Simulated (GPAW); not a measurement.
# MgB2 (P6/mmm) in GPAW: further runs

One crystal, MgB2, is run at these levels: RPBE, BLYP+D3(BJ), BLYP+D4, PBE; tasks: relaxation of cell and atoms, single point.

Everything below comes from runs of GPAW 26.7.0. Logs are shortened: lines on timing, memory, paths and dates and some standing lists are left out, and cuts for length are marked. The log counts tension as positive stress, the text compression.

## Step 1: The crystal as given

Symmetry: P6/mmm, No. 191, hexagonal system. The conventional cell has a = 3.085 Å, b = 3.085 Å, c = 3.523 Å, α = 90.00°, β = 90.00°, γ = 120.00°. Mg (site symmetry 6/mmm) has 12 B at 2.51 Å as nearest neighbours. Around B (site symmetry -6m2) lie 3 B at 1.78 Å.

## Step 2: Relaxation of cell and atoms, RPBE

run.py

```python
from ase.filters import FrechetCellFilter
from ase.io import read, write
from ase.optimize import BFGS
from gpaw import GPAW, PW

atoms = read('MgB2.xyz')

calc = GPAW(mode=PW(800),
            xc='RPBE',
            kpts={'size': (10, 10, 8), 'gamma': True},
            occupations={'name': 'fermi-dirac', 'width': 0.05},
            nbands=17,
            convergence={'density': 1e-05, 'forces': 0.0001},
            maxiter=150,
            txt='gpaw.txt')
atoms.calc = calc
opt = BFGS(FrechetCellFilter(atoms), trajectory='relax.traj', logfile='-')
done = opt.run(fmax=0.01, steps=60)
calc.write('gs.gpw')
write('result.traj', atoms)
print('Converged:', done)
print('Cell:', atoms.cell.cellpar().round(4))
print('Volume:', round(atoms.get_volume(), 4))
print(atoms.get_scaled_positions().round(5))
```

MgB2.xyz

```xyz
3
Lattice="3.0850000000 0.0000000000 0.0000000000 -1.5425000000 2.6716883707 0.0000000000 0.0000000000 0.0000000000 3.5230000000" Properties=species:S:1:pos:R:3 pbc="T T T"
Mg     0.0000000000      0.0000000000      0.0000000000
B      1.5425000002      0.8905627901      1.7615000000
B     -0.0000000002      1.7811255806      1.7615000000
```

Potentials or basis: the program's PAW data sets (release 1.2.1) made for this functional, pw.

Started as:

```console
> OMP_NUM_THREADS=1 python run.py
```

gpaw.txt:

```text
__  _  _
 | _ |_)|_||  |
 |__||  | ||/\| - 26.7.0

Input parameters:
  mode=PW(ecut=800.0),
  convergence={'density': 1e-05, 'forces': 0.0001},
  kpts=MonkhorstPack(size=(10, 10, 8), gamma=True),
  maxiter=150,
  nbands=17,
  occupations=Occupations(name='fermi-dirac', width=0.05),
  xc=XC(name='RPBE')

Diagonalizing LCAO Hamiltonian
Converting LCAO to pw mode

         B  B

       Mg

Atoms  # Å, Bohr magnetons
|   | symbol |         x |        y |        z |    initial magnetic moments |
|---|--------|-----------|----------|----------|-----------------------------|
| 0 |     Mg |  0.000000 | 0.000000 | 0.000000 | ( 0.0000,  0.0000,  0.0000) |
| 1 |      B |  1.542500 | 0.890563 | 1.761500 | ( 0.0000,  0.0000,  0.0000) |
| 2 |      B | -0.000000 | 1.781126 | 1.761500 | ( 0.0000,  0.0000,  0.0000) |

Unit cell  # Å
| periodic |         x |        y |        z |  lengths |     angles |
|----------|-----------|----------|----------|----------|------------|
|      yes |  3.085000 | 0.000000 | 0.000000 | 3.085000 |  90.000000 |
|      yes | -1.542500 | 2.671688 | 0.000000 | 3.085000 |  90.000000 |
|      yes |  0.000000 | 0.000000 | 3.523000 | 3.523000 | 120.000000 |

Number of symmetries: 24
Symmetry operations  # r_c * U_cc + t_c -> r_c
|    | kind |            matrix            |
|----|------|------------------------------|
|  0 |  σ   |  1, 1, 0,  0,-1, 0,  0, 0, 1 |
|  1 |  C2  |  1, 1, 0,  0,-1, 0,  0, 0,-1 |
|  2 |  C6  |  1, 1, 0, -1, 0, 0,  0, 0, 1 |
|  3 |  S6  |  1, 1, 0, -1, 0, 0,  0, 0,-1 |
|  4 |  E   |  1, 0, 0,  0, 1, 0,  0, 0, 1 |
|  5 |  σ   |  1, 0, 0,  0, 1, 0,  0, 0,-1 |
|  6 |  σ   |  1, 0, 0, -1,-1, 0,  0, 0, 1 |
|  7 |  C2  |  1, 0, 0, -1,-1, 0,  0, 0,-1 |
|  8 |  σ   |  0, 1, 0,  1, 0, 0,  0, 0, 1 |
|  9 |  C2  |  0, 1, 0,  1, 0, 0,  0, 0,-1 |
| 10 |  C3  |  0, 1, 0, -1,-1, 0,  0, 0, 1 |
| 11 |  S3  |  0, 1, 0, -1,-1, 0,  0, 0,-1 |
| 12 |  C6  |  0,-1, 0,  1, 1, 0,  0, 0, 1 |
| 13 |  S6  |  0,-1, 0,  1, 1, 0,  0, 0,-1 |
[... 198 lines left out ...]
Stress tensor  # eV/Ang^3
|         x |         y |         z |
|-----------|-----------|-----------|
| -0.014713 | -0.000000 |  0.000000 |
| -0.000000 | -0.014713 |  0.000000 |
|  0.000000 |  0.000000 | -0.011674 |

Forces  # eV/Ang
|       x |       y |       z |
|---------|---------|---------|
| 0.00000 | 0.00000 | 0.00000 |  # Mg   0
| 0.00000 | 0.00000 | 0.00000 |  # B    1
| 0.00000 | 0.00000 | 0.00000 |  # B    2

Interpolating wave functions to new cell

         B  B

       Mg

Atoms  # Å, Bohr magnetons
|   | symbol |         x |        y |        z |    initial magnetic moments |
|---|--------|-----------|----------|----------|-----------------------------|
| 0 |     Mg |  0.000000 | 0.000000 | 0.000000 | ( 0.0000,  0.0000,  0.0000) |
| 1 |      B |  1.543546 | 0.891167 | 1.762448 | ( 0.0000,  0.0000,  0.0000) |
| 2 |      B | -0.000000 | 1.782334 | 1.762448 | ( 0.0000,  0.0000,  0.0000) |

Unit cell  # Å
| periodic |         x |        y |        z |  lengths |     angles |
|----------|-----------|----------|----------|----------|------------|
|      yes |  3.087093 | 0.000000 | 0.000000 | 3.087093 |  90.000000 |
|      yes | -1.543546 | 2.673501 | 0.000000 | 3.087093 |  90.000000 |
|      yes |  0.000000 | 0.000000 | 3.524896 | 3.524896 | 120.000000 |

Number of symmetries: 24
Symmetry operations  # r_c * U_cc + t_c -> r_c
|    | kind |            matrix            |
|----|------|------------------------------|
|  0 |  σ   |  1, 1, 0,  0,-1, 0,  0, 0, 1 |
|  1 |  C2  |  1, 1, 0,  0,-1, 0,  0, 0,-1 |
|  2 |  C6  |  1, 1, 0, -1, 0, 0,  0, 0, 1 |
|  3 |  S6  |  1, 1, 0, -1, 0, 0,  0, 0,-1 |
|  4 |  E   |  1, 0, 0,  0, 1, 0,  0, 0, 1 |
|  5 |  σ   |  1, 0, 0,  0, 1, 0,  0, 0,-1 |
|  6 |  σ   |  1, 0, 0, -1,-1, 0,  0, 0, 1 |
|  7 |  C2  |  1, 0, 0, -1,-1, 0,  0, 0,-1 |
|  8 |  σ   |  0, 1, 0,  1, 0, 0,  0, 0, 1 |
|  9 |  C2  |  0, 1, 0,  1, 0, 0,  0, 0,-1 |
| 10 |  C3  |  0, 1, 0, -1,-1, 0,  0, 0, 1 |
| 11 |  S3  |  0, 1, 0, -1,-1, 0,  0, 0,-1 |
| 12 |  C6  |  0,-1, 0,  1, 1, 0,  0, 0, 1 |
| 13 |  S6  |  0,-1, 0,  1, 1, 0,  0, 0,-1 |
[... 215 lines left out ...]
Atoms  # Å, Bohr magnetons
|   | symbol |         x |         y |        z |    initial magnetic moments |
|---|--------|-----------|-----------|----------|-----------------------------|
| 0 |     Mg |  0.000000 | -0.000000 | 0.000000 | ( 0.0000,  0.0000,  0.0000) |
| 1 |      B |  1.550151 |  0.894980 | 1.768697 | ( 0.0000,  0.0000,  0.0000) |
| 2 |      B | -0.000000 |  1.789961 | 1.768697 | ( 0.0000,  0.0000,  0.0000) |

Unit cell  # Å
| periodic |         x |         y |        z |  lengths |     angles |
|----------|-----------|-----------|----------|----------|------------|
|      yes |  3.100303 |  0.000000 | 0.000000 | 3.100303 |  90.000000 |
|      yes | -1.550151 |  2.684941 | 0.000000 | 3.100303 |  90.000000 |
|      yes | -0.000000 | -0.000000 | 3.537395 | 3.537395 | 120.000000 |

Number of symmetries: 24
Symmetry operations  # r_c * U_cc + t_c -> r_c
|    | kind |            matrix            |
|----|------|------------------------------|
|  0 |  σ   |  1, 1, 0,  0,-1, 0,  0, 0, 1 |
|  1 |  C2  |  1, 1, 0,  0,-1, 0,  0, 0,-1 |
|  2 |  C6  |  1, 1, 0, -1, 0, 0,  0, 0, 1 |
|  3 |  S6  |  1, 1, 0, -1, 0, 0,  0, 0,-1 |
|  4 |  E   |  1, 0, 0,  0, 1, 0,  0, 0, 1 |
|  5 |  σ   |  1, 0, 0,  0, 1, 0,  0, 0,-1 |
|  6 |  σ   |  1, 0, 0, -1,-1, 0,  0, 0, 1 |
|  7 |  C2  |  1, 0, 0, -1,-1, 0,  0, 0,-1 |
|  8 |  σ   |  0, 1, 0,  1, 0, 0,  0, 0, 1 |
|  9 |  C2  |  0, 1, 0,  1, 0, 0,  0, 0,-1 |
| 10 |  C3  |  0, 1, 0, -1,-1, 0,  0, 0, 1 |
| 11 |  S3  |  0, 1, 0, -1,-1, 0,  0, 0,-1 |
| 12 |  C6  |  0,-1, 0,  1, 1, 0,  0, 0, 1 |
| 13 |  S6  |  0,-1, 0,  1, 1, 0,  0, 0,-1 |
[... 180 lines left out ...]
|          4 |        -5.174 |     2.000 |
|          5 |         4.299 |     2.000 |
|          6 |         7.555 |     0.004 |
|          7 |         7.555 |     0.004 |
|          8 |         8.854 |     0.000 |
|          9 |        13.446 |     0.000 |
|         10 |        13.446 |     0.000 |
|         11 |        15.058 |     0.000 |
|         12 |        17.072 |     0.000 |
|         13 |        19.810 |     0.000 |
|        ... |               |           |
|         16 |        26.186 |     0.000 |

No gap
No difference between direct/indirect transitions

Stress tensor  # eV/Ang^3
|        x |        y |         z |
|----------|----------|-----------|
| 0.000786 | 0.000000 |  0.000000 |
| 0.000000 | 0.000786 |  0.000000 |
| 0.000000 | 0.000000 | -0.002441 |

Forces  # eV/Ang
|        x |        y |       z |
|----------|----------|---------|
|  0.00000 | -0.00000 | 0.00000 |  # Mg   0
| -0.00000 |  0.00000 | 0.00000 |  # B    1
|  0.00000 |  0.00000 | 0.00000 |  # B    2
[... 7 lines left out ...]
Atoms  # Å, Bohr magnetons
|   | symbol |         x |         y |        z |    initial magnetic moments |
|---|--------|-----------|-----------|----------|-----------------------------|
| 0 |     Mg |  0.000000 | -0.000000 | 0.000000 | ( 0.0000,  0.0000,  0.0000) |
| 1 |      B |  1.550188 |  0.895002 | 1.768991 | ( 0.0000,  0.0000,  0.0000) |
| 2 |      B | -0.000000 |  1.790003 | 1.768991 | ( 0.0000,  0.0000,  0.0000) |

Unit cell  # Å
| periodic |         x |        y |         z |  lengths |     angles |
|----------|-----------|----------|-----------|----------|------------|
|      yes |  3.100376 | 0.000000 | -0.000000 | 3.100376 |  90.000000 |
|      yes | -1.550188 | 2.685005 | -0.000000 | 3.100376 |  90.000000 |
|      yes | -0.000000 | 0.000000 |  3.537981 | 3.537981 | 120.000000 |

Number of symmetries: 24
Symmetry operations  # r_c * U_cc + t_c -> r_c
|    | kind |            matrix            |
|----|------|------------------------------|
|  0 |  σ   |  1, 1, 0,  0,-1, 0,  0, 0, 1 |
|  1 |  C2  |  1, 1, 0,  0,-1, 0,  0, 0,-1 |
|  2 |  C6  |  1, 1, 0, -1, 0, 0,  0, 0, 1 |
|  3 |  S6  |  1, 1, 0, -1, 0, 0,  0, 0,-1 |
|  4 |  E   |  1, 0, 0,  0, 1, 0,  0, 0, 1 |
|  5 |  σ   |  1, 0, 0,  0, 1, 0,  0, 0,-1 |
|  6 |  σ   |  1, 0, 0, -1,-1, 0,  0, 0, 1 |
|  7 |  C2  |  1, 0, 0, -1,-1, 0,  0, 0,-1 |
|  8 |  σ   |  0, 1, 0,  1, 0, 0,  0, 0, 1 |
|  9 |  C2  |  0, 1, 0,  1, 0, 0,  0, 0,-1 |
| 10 |  C3  |  0, 1, 0, -1,-1, 0,  0, 0, 1 |
| 11 |  S3  |  0, 1, 0, -1,-1, 0,  0, 0,-1 |
| 12 |  C6  |  0,-1, 0,  1, 1, 0,  0, 0, 1 |
| 13 |  S6  |  0,-1, 0,  1, 1, 0,  0, 0,-1 |
[... 177 lines left out ...]
|          4 |        -5.175 |     2.000 |
|          5 |         4.296 |     2.000 |
|          6 |         7.554 |     0.003 |
|          7 |         7.554 |     0.003 |
|          8 |         8.849 |     0.000 |
|          9 |        13.444 |     0.000 |
|         10 |        13.444 |     0.000 |
|         11 |        15.056 |     0.000 |
|         12 |        17.069 |     0.000 |
|         13 |        19.808 |     0.000 |
|        ... |               |           |
|         16 |        26.180 |     0.000 |

No gap
No difference between direct/indirect transitions

Stress tensor  # eV/Ang^3
|        x |        y |         z |
|----------|----------|-----------|
| 0.000904 | 0.000000 |  0.000000 |
| 0.000000 | 0.000904 |  0.000000 |
| 0.000000 | 0.000000 | -0.002189 |

Forces  # eV/Ang
|        x |       y |       z |
|----------|---------|---------|
| -0.00000 | 0.00000 | 0.00000 |  # Mg   0
|  0.00000 | 0.00000 | 0.00000 |  # B    1
|  0.00000 | 0.00000 | 0.00000 |  # B    2

Interpolating wave functions to new cell

         B  B

       Mg

Atoms  # Å, Bohr magnetons
|   | symbol |         x |         y |        z |    initial magnetic moments |
|---|--------|-----------|-----------|----------|-----------------------------|
| 0 |     Mg |  0.000000 | -0.000000 | 0.000000 | ( 0.0000,  0.0000,  0.0000) |
| 1 |      B |  1.549931 |  0.894853 | 1.771521 | ( 0.0000,  0.0000,  0.0000) |
| 2 |      B | -0.000000 |  1.789706 | 1.771521 | ( 0.0000,  0.0000,  0.0000) |

Unit cell  # Å
| periodic |         x |         y |        z |  lengths |     angles |
|----------|-----------|-----------|----------|----------|------------|
|      yes |  3.099862 | -0.000000 | 0.000000 | 3.099862 |  90.000000 |
|      yes | -1.549931 |  2.684559 | 0.000000 | 3.099862 |  90.000000 |
|      yes | -0.000000 |  0.000000 | 3.543043 | 3.543043 | 120.000000 |

Number of symmetries: 24
Symmetry operations  # r_c * U_cc + t_c -> r_c
|    | kind |            matrix            |
|----|------|------------------------------|
|  0 |  σ   |  1, 1, 0,  0,-1, 0,  0, 0, 1 |
|  1 |  C2  |  1, 1, 0,  0,-1, 0,  0, 0,-1 |
|  2 |  C6  |  1, 1, 0, -1, 0, 0,  0, 0, 1 |
|  3 |  S6  |  1, 1, 0, -1, 0, 0,  0, 0,-1 |
|  4 |  E   |  1, 0, 0,  0, 1, 0,  0, 0, 1 |
|  5 |  σ   |  1, 0, 0,  0, 1, 0,  0, 0,-1 |
|  6 |  σ   |  1, 0, 0, -1,-1, 0,  0, 0, 1 |
|  7 |  C2  |  1, 0, 0, -1,-1, 0,  0, 0,-1 |
|  8 |  σ   |  0, 1, 0,  1, 0, 0,  0, 0, 1 |
|  9 |  C2  |  0, 1, 0,  1, 0, 0,  0, 0,-1 |
| 10 |  C3  |  0, 1, 0, -1,-1, 0,  0, 0, 1 |
| 11 |  S3  |  0, 1, 0, -1,-1, 0,  0, 0,-1 |
| 12 |  C6  |  0,-1, 0,  1, 1, 0,  0, 0, 1 |
| 13 |  S6  |  0,-1, 0,  1, 1, 0,  0, 0,-1 |
[... 202 lines left out ...]
Forces  # eV/Ang
|        x |        y |       z |
|----------|----------|---------|
| -0.00000 |  0.00000 | 0.00000 |  # Mg   0
|  0.00000 | -0.00000 | 0.00000 |  # B    1
| -0.00000 |  0.00000 | 0.00000 |  # B    2

# Writing to gs.gpw (mode='')
```

Wall time 2.1 min (1 thread of Arm Neoverse V1, shared host); peak memory 0.27 GiB.

Results:

| Item | Value |
| --- | --- |
| Free energy | -14.4328 eV |
| Relaxed volume | 9.83 Å³/atom |
| Relaxed cell | a = 3.100 Å, b = 3.100 Å, c = 3.543 Å, α = 90.00°, β = 90.00°, γ = 120.00° |
| Space group after relaxing (to 0.05 Å) | P6/mmm (No. 191) |
| Energy gained by relaxing | 1.2 meV/atom |
| Ionic steps | 5 |
| Pressure after relaxing | -0.1 GPa |
| Band gap on the k mesh | none (metal or under the smearing width) |

Step by step:
```tsv
step	energy change (eV)	largest force (eV/Å)	pressure (GPa)	volume (Å³)
1	0.0000	0.0000	2.19	29.04
2	-0.0008	0.0000	1.90	29.09
3	-0.0034	0.0000	0.05	29.45
4	-0.0034	0.0000	0.02	29.45
5	-0.0035	0.0000	-0.08	29.48
```

Final structure:
```
CELL_PARAMETERS angstrom
3.09986 0.00000 0.00000
-1.54993 2.68456 0.00000
0.00000 0.00000 3.54304
ATOMIC_POSITIONS crystal
Mg 0.00000 0.00000 0.00000
B 0.66667 0.33333 0.50000
B 0.33333 0.66667 0.50000
```

Caveat: the real-space grid changes only in steps as the cell moves. RPBE and its kin give volumes clearly too large for solids.

[end of part 1 of 3]
